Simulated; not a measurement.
Input deck for the program, then the block of the output on the nuclei.

The cell is a Materials Project structure (computed, not necessarily an observed phase).

```yaml
crystal:
  lattice:
    - [11.730742, 0.0, 0.0]
    - [0.0, 3.920436, 0.0]
    - [0.0, 0.0, 9.04461]
  atoms:
    - { symbol: Ca, position: [0.590188, 0.25, 0.891642] }
    - { symbol: Ca, position: [0.090188, 0.25, 0.608358] }
    - { symbol: Ca, position: [0.909812, 0.75, 0.391642] }
    - { symbol: Ca, position: [0.409812, 0.75, 0.108358] }
    - { symbol: Ca, position: [0.829696, 0.75, 0.949265] }
    - { symbol: Ca, position: [0.170304, 0.25, 0.050735] }
    - { symbol: Ca, position: [0.670304, 0.25, 0.449265] }
    - { symbol: Ca, position: [0.329696, 0.75, 0.550735] }
    - { symbol: B, position: [0.165495, 0.75, 0.318215] }
    - { symbol: B, position: [0.834505, 0.25, 0.681785] }
    - { symbol: B, position: [0.334505, 0.25, 0.818215] }
    - { symbol: B, position: [0.665495, 0.75, 0.181785] }
    - { symbol: "N", position: [0.712927, 0.75, 0.316537] }
    - { symbol: "N", position: [0.287073, 0.25, 0.683463] }
    - { symbol: "N", position: [0.787073, 0.25, 0.816537] }
    - { symbol: "N", position: [0.122441, 0.75, 0.457183] }
    - { symbol: "N", position: [0.622441, 0.75, 0.042817] }
    - { symbol: "N", position: [0.377559, 0.25, 0.957183] }
    - { symbol: "N", position: [0.877559, 0.25, 0.542817] }
    - { symbol: "N", position: [0.212927, 0.75, 0.183463] }
    - { symbol: Cl, position: [0.06117, 0.75, 0.847382] }
    - { symbol: Cl, position: [0.43883, 0.25, 0.347382] }
    - { symbol: Cl, position: [0.93883, 0.25, 0.152618] }
    - { symbol: Cl, position: [0.56117, 0.75, 0.652618] }
kpoints:
  mp_grid: { grid: [3, 7, 3] }
scf:
  occupations: { method: fermi_dirac, width: 0.02 }
hamiltonian:
  xc: r2scan
  pseudopotentials: { kind: paw }
output:
  forces: true
  stress: true
  populations: true
  efg:
    quadrupole_moments_barn: { Ca: -0.0408, B: 0.04059, "N": 0.02044, Cl: -0.08112 }
    contact_densities: true
```

```sh
dft run input.yaml --threads 1 --pin off --max-ram 2560MiB --backend cpu --events-out ev --progress --plain --runs-dir out
```

Of the output, the block on the nuclei alone is shown; the set-up, the SCF iterations, energies, forces and stress are cut. One atom of each set with nearly equal values is shown.

```
--- PAW observables at the nuclei: V_zz in 10²¹ V/m², potentials from the cell's mean, atoms counted from 1 ---
  atom   1  Ca V_zz =    +3.116212   η = 0.7906   by run symmetry: allowed   C_q = -3.0743 MHz
            electrostatic potential = -2212.716477 V   contact ρ = 41204.113837 e/Å³
  atom   5  Ca V_zz =    -3.400749   η = 0.3944   by run symmetry: allowed   C_q = +3.3550 MHz
            electrostatic potential = -2212.405126 V   contact ρ = 41204.082100 e/Å³
  atom   9  B  V_zz =    -3.579929   η = 0.0309   by run symmetry: allowed   C_q = -3.5136 MHz
            electrostatic potential = -323.635425 V   contact ρ = 486.578393 e/Å³
  atom  13  N  V_zz =    +0.850509   η = 0.0884   by run symmetry: allowed   C_q = +0.4204 MHz
            electrostatic potential = -513.747351 V   contact ρ = 1410.781457 e/Å³
  atom  16  N  V_zz =    +0.527273   η = 0.1364   by run symmetry: allowed   C_q = +0.2606 MHz
            electrostatic potential = -513.409876 V   contact ρ = 1410.623455 e/Å³
  atom  21  Cl V_zz =    -1.686769   η = 0.5370   by run symmetry: allowed   C_q = +3.3086 MHz
            electrostatic potential = -1774.117915 V   contact ρ = 24059.226460 e/Å³
```

The run took 78 s of wall time (78 s of CPU time) and 1.8 GiB at its peak, on 1 thread of Intel Xeon 6975P-C (Granite Rapids) (x86_64; 32 cores open to the job, memory cap 2.5 GiB, no GPU), a shared host with a load of 0.6 a core.

The largest force is 0.3 eV/Å, so the atoms aren't at the calculated equilibrium and relaxing them would move these values.
